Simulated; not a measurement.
# CaMn2P2 (P-3m1): single point with PBE

Aim: the single point of CaMn2P2 with PBE.

All numbers are computed with an electronic-structure code; they aren't measurements. Logs are shortened: lines on timing, memory, paths and dates and some standing lists are left out, and cuts for length are marked.

**Measured values to compare with.**

From “First-order transitions at the Neel temperatures of trigonal SrMn2P2 and CaMn2P2 single crystals containing corrugated-honeycomb Mn sublattices”, 2021, arxiv:2105.02394, for a bulk crystal of CaMn2P2: band gap 0.088 ± 0.001 eV (from transport).

How close the calculation comes is told below.

## (1) Starting point

The structure is trigonal, space group P-3m1 (No. 164). Conventional cell: a = 3.795 Å, b = 3.795 Å, c = 6.782 Å, α = 90.00°, β = 90.00°, γ = 120.00°. Around Mn (site symmetry 3m) lie 4 P at 2.27 to 2.30 Å. Ca (site symmetry -3m) is surrounded by 6 P at 2.91 Å. P (site symmetry 3m) is surrounded by 4 Mn at 2.27 to 2.30 Å.

The cell is a database's computed one.

## (2) Single point, PBE, collinear spin, ferromagnetic start

The input, input.yaml:

```yaml
crystal:
  lattice:
    - [3.7945547274, 0.0, 0.0]
    - [-1.8972773637, 3.28618079, 0.0]
    - [0.0, 0.0, 6.781744]
  atoms:
    - { symbol: Mn, position: [0.6666666667, 0.3333333333, 0.38335], spin: 5.5 }
    - { symbol: Mn, position: [0.3333333333, 0.6666666667, 0.61665], spin: 5.5 }
    - { symbol: Ca, position: [0.0, 0.0, 0.0] }
    - { symbol: P, position: [0.3333333333, 0.6666666667, 0.281995] }
    - { symbol: P, position: [0.6666666667, 0.3333333333, 0.718005] }
hamiltonian:
  xc: pbe
  pseudopotentials: { kind: paw }
magnetization:
  spin_polarized: true
kpoints:
  mp_grid: { grid: [8, 8, 4] }
scf:
  occupations: { method: fermi_dirac, width: 0.05 }
output:
  forces: true
  stress: true
  eigenvalues: true
```

Potentials or basis: built-in PAW.

Launch:

```
$ dft run input.yaml --threads 2 --pin off --max-ram 5120MiB --backend cpu --events-out ev --progress --plain --runs-dir out
```

The log of the run:

```text
Warning: where an SCF of this run starts from atoms to list the orders of its open shells, Mn (sites 0, 1, from 0) starts with 5.00 μB on its 3d shell, in the place of the 5.50 μB that the deck gives it: its open shells can hold no more by Hund's first rule. To start from spheres of the given moment, type scf.initial_density.shell_occupations: []
Warning: RAYON_NUM_THREADS=2 ignored (pool sized by the plan → 2); use --threads N
Engine: dft, aarch64-unknown-linux-gnu
Pseudopotentials: kind: paw
Pseudopotential: Mn, paw, valence charge 15, recommended cutoff 420 eV (normal), Mn.paw
Pseudopotential: Ca, paw, valence charge 10, recommended cutoff 420 eV (normal), Ca.paw
Pseudopotential: P, paw, valence charge 5, recommended cutoff 420 eV (normal), P.paw
Functional definition: PBE
  parameter kappa = 0.804
  parameter beta = 0.06672455060314922
  exchange = pbe_x(kappa = kappa, mu = beta*pi^2/3)
  correlation = pbe_c(beta = beta)
Crystal: 5 atoms, lattice volume = 84.566 Å³
Basis set: ecut = 420 eV, 1643 PW (Γ), exchange–correlation on 54×54×96 points (8 copies of the dense FFT grid, shifted against one another)
Bands: 37, of which v1, the nominal top of the filled ones, is band 25 counted from 1 (24 counted from 0)
Symmetry: 12 space group operations
Space group: P-3m1 (ITA 164), of the structure as read, at distance tolerance 4.4e-5 Å
Magnetic group: BNS 164.85 (UNI 1315), of the structure as read, at distance tolerance 4.4e-5 Å
k-points: 35 of 256
Non-local potential: Mn, projectors of the file, l = 0: 3, l = 1: 2, l = 2: 3, l = 3: 1
Non-local potential: Ca, projectors of the file, l = 0: 3, l = 1: 2, l = 2: 2
Non-local potential: P, projectors of the file, l = 0: 2, l = 1: 2, l = 2: 2
PAW form: soft (Blöchl's): semilocal exchange-correlation on the pseudo side does not see the compensation charge
PAW one-centre angular grid: Mn, 590 points (default); XC on 64 Gauss nodes
PAW one-centre angular grid: Ca, 110 points (default); XC on 64 Gauss nodes
PAW one-centre angular grid: P, 110 points (default); XC on 64 Gauss nodes
Initial density: superposition of atomic densities (chi_scale 0.1, normalization cell, long waves kept (reshape's long-wave potential 0.13 eV rms))
Starting moments: Σ|m| = 11 μB on 2 of 5 sites
Initial wavefunctions: pseudopotential atomic-orbital guess
Functional: x = pbe(κ = 0.804, μ = 0.2195149727645171), c = pbe(β = 0.06672455060314922)
SCF iter   1: F=—  HF=-11132.468931 eV  |F-HF|=—  |Δ(HF+E_count)|=         —  Δρ=1.70e-1 (↑1.70e-1 ↓1.11e-1)  dr2=1.06e1  dr2_m=1.49e1  M=4.191 μB ∫|m|=4.952 μB  β_m=0.30  ethr=3.10e-3  ⟨swp⟩=11.2  Hψ=14671  notcnv=0
Mixer restart at iter 1: flushing history
preconditioner: auto → Kerker (q_TF=auto, 2.500 Å⁻¹)  [metal: Δε(μ)=0.030 eV  Ē_g=6.907 eV  σ=0.050 eV  W_gap=0.15  n_scr=22 (ndim 8)  ℏωp=20.6 eV  f_vac=0.000  D(μ)=2.83/eV (n_scr^D=22)]
spin=Collinear: Kerker preconditioning applied to the charge; magnetization (m = ρ↑ − ρ↓) channel mixes plain (no charge-response kernel on spin).
SCF iter   2: F=—  HF=-11128.868718 eV  |F-HF|=—  |Δ(HF+E_count)|=    3.60e0  Δρ=8.73e-2 (↑8.67e-2 ↓8.73e-2)  dr2=2.20e0  dr2_m=5.68e0  M=4.567 μB ∫|m|=5.265 μB  β_m=0.50  ethr=3.10e-3  ⟨swp⟩=3.5  Hψ=5320  notcnv=0  defer=163
SCF iter   3: F=—  HF=-11129.373646 eV  |F-HF|=—  |Δ(HF+E_count)|=   5.05e-1  Δρ=4.79e-2 (↑4.79e-2 ↓3.79e-2)  dr2=3.22e-1  dr2_m=1.38e0  M=4.129 μB ∫|m|=4.746 μB  β_m=0.59  ethr=3.10e-3  ⟨swp⟩=3.8  Hψ=5153  notcnv=0  defer=179
SCF iter   4: F=—  HF=-11129.442628 eV  |F-HF|=—  |Δ(HF+E_count)|=   6.90e-2  Δρ=9.12e-3 (↑5.42e-3 ↓9.12e-3)  dr2=3.74e-1  dr2_m=5.53e-3  M=3.981 μB ∫|m|=4.551 μB  β_m=0.73  ethr=6.45e-4  ⟨swp⟩=3.6  Hψ=4964  notcnv=0  defer=196
SCF iter   5: F=—  HF=-11129.364245 eV  |F-HF|=—  |Δ(HF+E_count)|=   7.84e-2  Δρ=4.89e-3 (↑3.79e-3 ↓4.89e-3)  dr2=4.81e-2  dr2_m=9.22e-4  M=3.809 μB ∫|m|=4.320 μB  β_m=0.75  ethr=6.45e-4  ⟨swp⟩=2.9  Hψ=4236  notcnv=0  defer=212
SCF iter   6: F=—  HF=-11129.390690 eV  |F-HF|=—  |Δ(HF+E_count)|=         —  Δρ=3.12e-3 (↑3.12e-3 ↓2.20e-3)  dr2=1.85e-2  dr2_m=2.14e-4  M=3.841 μB ∫|m|=4.357 μB  β_m=0.75  ethr=9.62e-5  ⟨swp⟩=2.4  Hψ=3966  notcnv=0  defer=212
Mixer restart at iter 6: flushing history
SCF iter   7: F=—  HF=-11129.399085 eV  |F-HF|=—  |Δ(HF+E_count)|=   8.39e-3  Δρ=3.28e-3 (↑3.28e-3 ↓8.29e-4)  dr2=5.27e-3  dr2_m=2.66e-3  M=3.900 μB ∫|m|=4.415 μB  β_m=0.62  ethr=3.71e-5  ⟨swp⟩=2.0  Hψ=4830  notcnv=0  defer=212
SCF iter   8: F=—  HF=-11129.395935 eV  |F-HF|=—  |Δ(HF+E_count)|=   3.15e-3  Δρ=8.56e-4 (↑3.61e-4 ↓8.56e-4)  dr2=1.19e-3  dr2_m=1.30e-4  M=3.879 μB ∫|m|=4.394 μB  β_m=0.81  ethr=1.05e-5  ⟨swp⟩=2.0  Hψ=4782  notcnv=0  defer=212
SCF iter   9: F=—  HF=-11129.396315 eV  |F-HF|=—  |Δ(HF+E_count)|=   3.80e-4  Δρ=6.65e-4 (↑6.65e-4 ↓1.39e-4)  dr2=3.10e-4  dr2_m=8.84e-5  M=3.895 μB ∫|m|=4.410 μB  β_m=0.90  ethr=2.38e-6  ⟨swp⟩=2.0  Hψ=3618  notcnv=0  defer=212
SCF iter  10: F=—  HF=-11129.396296 eV  |F-HF|=—  |Δ(HF+E_count)|=   1.90e-5  Δρ=2.85e-4 (↑2.85e-4 ↓6.15e-5)  dr2=7.76e-5  dr2_m=1.28e-5  M=3.893 μB ∫|m|=4.409 μB  β_m=0.95  ethr=6.19e-7  ⟨swp⟩=2.2  Hψ=3081  notcnv=0  defer=212
SCF iter  11: F=—  HF=-11129.396266 eV  |F-HF|=—  |Δ(HF+E_count)|=   3.03e-5  Δρ=1.96e-5 (↑1.87e-5 ↓1.96e-5)  dr2=2.63e-6  dr2_m=4.86e-9  M=3.891 μB ∫|m|=4.408 μB  β_m=0.98  ethr=1.55e-7  ⟨swp⟩=2.2  Hψ=3513  notcnv=0  defer=212
SCF iter  12: F=—  HF=-11129.396266 eV  |F-HF|=—  |Δ(HF+E_count)|=   4.41e-7  Δρ=2.22e-5 (↑2.22e-5 ↓7.19e-6)  dr2=9.85e-7  dr2_m=5.31e-8  M=3.892 μB ∫|m|=4.408 μB  β_m=0.95  ethr=5.26e-9  ⟨swp⟩=2.0  Hψ=3321  notcnv=0  defer=212
SCF iter  13: F=—  HF=-11129.396266 eV  |F-HF|=—  |Δ(HF+E_count)|=   1.18e-7  Δρ=4.14e-6 (↑4.14e-6 ↓1.53e-6)  dr2=3.74e-8  dr2_m=1.81e-9  M=3.892 μB ∫|m|=4.408 μB  β_m=0.98  ethr=1.97e-9  ⟨swp⟩=2.0  Hψ=2998  notcnv=0  defer=212
SCF iter  14: F=-11129.396266 eV  HF=-11129.396266 eV  |F-HF|=1.65e-9  |Δ(HF+E_count)|=  3.78e-10  Δρ=8.59e-7 (↑8.59e-7 ↓5.75e-7)  dr2=2.05e-9  dr2_m=2.09e-11  M=3.892 μB ∫|m|=4.408 μB  ethr=7.48e-11  ⟨swp⟩=9.8  Hψ=12166  notcnv=0
SCF 1 converged in 14 iterations: F = -11129.396266 eV  dr2 = 2.05e-9
SCF converged after 14 iterations
Magnetization: 3.8917 μB (26.9459 up, 23.0541 down)
Absolute magnetization: 4.4103 μB (∫|ρ↑−ρ↓|, with the PAW one-centre terms)
Spin contamination: 0.1330 ħ² per cell (⟨S²⟩ above its minimum at these occupations)
Per-site moments (μB) at R_I (Å): [(1.869470052796375, 0.9361871220569997), (1.8694700527963761, 0.936187122057), (-0.000955592988960735, 1.1995802667296849), (-0.07811768394248644, 0.936187122057), (-0.07811768394248647, 0.9361871220569997)]
Free energy (F): -11129.396266 eV
Harris-Foulkes:  -11129.396266 eV  (|F-HF|=1.65e-9)
Internal energy: -11129.367858 eV  (E = F + TS)
E sigma→0 (E₀):  -11129.382062 eV
Entropy (-TS):   -0.028408 eV (-5.682 meV/atom)
Fermi energy:    11.058784 eV
--- Per-component energies (eV) ---
  E_band       = -646.662941
  E_kinetic    = 1038.702054
  E_local      = -6184.879095  (includes V_loc(G=0)·N_el)
  E_nonlocal   = 613.516760
  E_hartree    = 2576.635243
  E_xc         = -491.728919
  E_vxc        = -589.323631  (∫ρ·V_xc dr)
  E_paw        = -4597.577906  (= ΣΔE_a)
  E_vpaw       = -677.953468  (= ΣTr[D̂ρ^β])
  E_aug_tail   = -0.000020  (compensation charges beyond the density's cutoff)
  E_ewald      = -4084.035975
  E_smearing   = -0.028408  (= −TS)
  E_closure    = -0.000000  (closes the sum)
  Σ components = -11129.396266   (vs F -11129.396266, Δ=0.00e0)
--- Forces (eV/Å), atoms counted from 1 ---
  atom   1  Mn     0.00000000     0.00000000     0.05673456
  atom   2  Mn    -0.00000000    -0.00000000    -0.05673456
  atom   3  Ca     0.00000000     0.00000000     0.00000000
  atom   4  P     -0.00000000    -0.00000000     0.02842733
  atom   5  P      0.00000000     0.00000000    -0.02842733
  max |Σ_I F_I| component: 3.47e-18 eV/Å
--- Stress (GPa, compression-positive) ---
       -0.400750      -0.000000      -0.000000
       -0.000000      -0.400750       0.000000
       -0.000000       0.000000      -0.592014
  P = ⅓ Tr σ = -0.4645 GPa (-4.645 kbar)
--- Band table (eV; the first three rows and the last of 70) ---
  k-point 0 ↑: bands = ["-69.0192", "-68.9925", "-37.8756", "-37.8756", "-37.8073", "-37.8073", "-37.6668", "-37.5973", "-29.3939", "-10.4920", "-10.3893", "-10.3893", "-0.9858", "0.3633", "5.8430", "7.0315", "7.0315", "7.1184", "7.3542", "7.3542", "9.1336", "9.1336", "9.8199", "10.3078", "10.3078", "12.4659", "12.4659", "13.0837", "13.4692", "13.8190", "13.8190", "14.7076", "14.7076", "14.8868", "15.4952", "15.4952", "15.7840"]
  k-point 1 ↑: bands = ["-69.0192", "-68.9925", "-37.8756", "-37.8756", "-37.8073", "-37.8073", "-37.6668", "-37.5973", "-29.3939", "-10.4927", "-10.3894", "-10.3894", "-0.8718", "0.1912", "5.9500", "6.9927", "6.9927", "7.1929", "7.3929", "7.3929", "9.1787", "9.1787", "9.8164", "10.2652", "10.2652", "12.0738", "12.5152", "12.5152", "13.4843", "13.4843", "14.3906", "14.8410", "14.8410", "15.3992", "15.6057", "15.9000", "15.9000"]
  k-point 2 ↑: bands = ["-69.0192", "-68.9925", "-37.8756", "-37.8756", "-37.8073", "-37.8073", "-37.6668", "-37.5973", "-29.3938", "-10.4933", "-10.3894", "-10.3894", "-0.7091", "-0.0270", "6.0504", "6.9603", "6.9603", "7.2815", "7.4252", "7.4252", "9.2262", "9.2262", "9.8180", "10.2214", "10.2214", "11.5686", "12.5876", "12.5876", "13.2146", "13.2146", "14.7656", "14.8767", "14.8767", "15.2611", "16.3855", "16.5626", "16.5626"]
  k-point 34 ↓: bands = ["-66.8552", "-66.8512", "-35.7543", "-35.7489", "-35.6896", "-35.6188", "-35.6086", "-35.5882", "-29.3769", "-10.5371", "-10.4855", "-10.4522", "0.6034", "0.7893", "6.2959", "6.3913", "7.2834", "7.3084", "8.2865", "8.2874", "9.8028", "10.3053", "10.5942", "10.7538", "11.4145", "11.9550", "12.0672", "12.6380", "12.9353", "13.6073", "14.7040", "15.2008", "16.0850", "16.6175", "17.3494", "17.6662", "17.7424"]
```

It took 9.4 s on 2 threads of Arm Neoverse V2, shared host; peak memory 0.49 GiB.

Results:

| Item | Value |
| --- | --- |
| Free energy | -11129.3963 eV |
| Pressure | -0.5 GPa |
| Largest force | 0.057 eV/Å |
| Band gap on the k mesh | none (metal or under the smearing width) |
| Net moment | 3.89 μB per cell |
| Absolute moment | 4.41 μB per cell |
| Site moments | Mn +1.87; Ca -0.00; P -0.08 μB |

Forces in eV/Å, atoms in the order of the input:
```
Mn   0.000  0.000  0.057
Mn   0.000  0.000 -0.057
Ca   0.000  0.000  0.000
P    0.000  0.000  0.028
P    0.000  0.000 -0.028
```

Caveat: only a ferromagnetic start was run, and an antiferromagnetic order may lie lower in energy.

## (3) Against experiment

Step 2. Against the measured gap of CaMn2P2, 0.088 eV (from transport; “First-order transitions at the Neel temperatures of trigonal SrMn2P2 and CaMn2P2 single crystals containing corrugated-honeycomb Mn sublattices”, 2021, arxiv:2105.02394), the calculated 0.00 eV is off by -0.09 eV. The value is that of PBE on a finite k mesh, which can miss the band edges, without temperature or zero-point motion. Semilocal functionals fall short of measured gaps as a rule. The run's magnetic order (collinear spin, ferromagnetic start) needn't be the measured crystal's. The cell is a database's relaxed one, not the measured one, which moves gaps too.
